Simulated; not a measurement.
Theory: DFT PBE, scalar-relativistic, plane waves, PAW. All cells share a 420 eV cutoff and Γ-centred k meshes spaced about 0.3 Å⁻¹ or finer (0.25 for metals, 2π included). Collinear spin where magnetic atoms keep a moment.

A is a structure of CoPdO2 on record, a cell as deposited in COD. B is the lowest cell that a search over 23 trial structures found without seeing A, relaxed at this level.

A.

```
Co Pd O
1.0
     1.42250    0.82128    5.96000
    -1.42250    0.82128    5.96000
     0.00000   -1.64256    5.96000
Co Pd O
1 1 2
Direct
  0.50000 0.50000 0.50000
  0.00000 0.00000 0.00000
  0.11215 0.11215 0.11215
  0.88785 0.88785 0.88785
```

B.

```
Co Pd O
1.0
     1.38949    0.80222    6.44290
    -1.38949    0.80222    6.44290
     0.00000   -1.60444    6.44290
Co Pd O
1 1 2
Direct
  0.00000 0.00000 0.00000
  0.50000 0.50000 0.50000
  0.71837 0.71837 0.71837
  0.28163 0.28163 0.28163
```

Question: Relax A in the same way. Is it the structure of B, and which is lower?

Answer: The two differ. A ran without spin and B with it. A relaxes to R-3m (No. 166), 347 meV/atom lower than B; its volume changes by 1.1 % to 10.56 Å³/atom. A ends with no moments, B has ferromagnetic moments up to 0.2 μB. The search missed it, and its leader isn't the ground state at this level.

In R-3m at 10.6 Å³/atom an odd number of electrons in the primitive cell allows no gap without spin; a larger cell or a magnetic state could open one. A magnetic state wasn't ruled out in cells without spin, among them R-3m at 10.6 Å³/atom. No Hubbard U is applied to the 3d shell of Co. Some structure types and database cells were kept out of the candidates from the start, so a known form may be missing.

Time and hardware: of two of the runs behind this (PBE cell relaxation; inputs of 4 atoms), the shorter took 98 s of wall time and the longer 5.1 min, on one thread of Arm Neoverse V1. Launch command: `dft run input.yaml --threads 1 --pin off --max-ram 2560MiB --backend cpu --events-out ev --progress --plain --runs-dir out`. The hosts were shared, and the program was a development build.
